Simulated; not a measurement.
**FeI2 under changes of volume**

One of the cells (31.804 Å³/atom); the others are scaled copies at fixed shape and fractional positions:

```
CELL_PARAMETERS angstrom
4.04000 0.00000 0.00000
-2.02000 3.49874 0.00000
0.00000 0.00000 6.75000
ATOMIC_POSITIONS crystal
I 0.66667 0.33333 0.75000
I 0.33333 0.66667 0.25000
Fe 0.00000 0.00000 0.00000
```

| Item | Value |
| --- | --- |
| Program | unnamed code |
| Functional | PBE |
| Potentials or basis | built-in PAW |
| Cutoff | 420 eV (not typed: the program's choice for these potentials) |
| k mesh | 8 × 8 × 4 |
| Occupations | fermi-dirac, width 0.05 eV |
| Spin | collinear spin, ferromagnetic start |
| Starting moments | [0.0, 0.0, 3.0] μB |

```tsv
volume (Å³/atom)	energy over the lowest point (meV/atom)	pressure (GPa)	largest force (eV/Å)
29.895	2.22	1.0	0.304
30.531	0.00	0.2	0.405
31.167	0.86	-0.5	0.497
31.804	4.46	-1.2	0.582
32.440	?	?	?
33.076	18.67	-2.3	0.729
33.712	28.77	-2.7	0.794
```

Q: What does the run at 32.440 Å³/atom give?

A: Energy over the lowest point 10.48 meV/atom; pressure -1.7 GPa; largest force 0.659 eV/Å.

Worked out: A Birch-Murnaghan fit of order 3 (a polynomial in V^(-2/3)) to the other rows has its minimum at 30.66 Å³/atom with B0 = V·E''(V) = 36 GPa and B' = 4.7 at fixed shape and positions, which overstates the stiffness. It gives 10.49 meV/atom at 32.440 Å³/atom, against the run's 10.48, and -dE/dV = -1.8 GPa, against -1.7.

Energies are extrapolated to zero smearing.

Caveats: the cell's inner coordinates are idealised or old, which leaves forces on the atoms; this functional lacks dispersion, which binds the layers, so the pressure and a relaxed spacing across them are unreliable.

Run times: 7 timed runs behind this (PBE single point; inputs of 3 atoms) needed 16 to 33 s of wall time each (median 25 s), on one thread of Intel Xeon at 2.3 GHz. Launch command: `dft run input.yaml --threads 1 --pin off --max-ram 3584MiB --backend cpu --events-out ev --progress --plain --runs-dir out`. The hosts were shared, and the program was a development build.
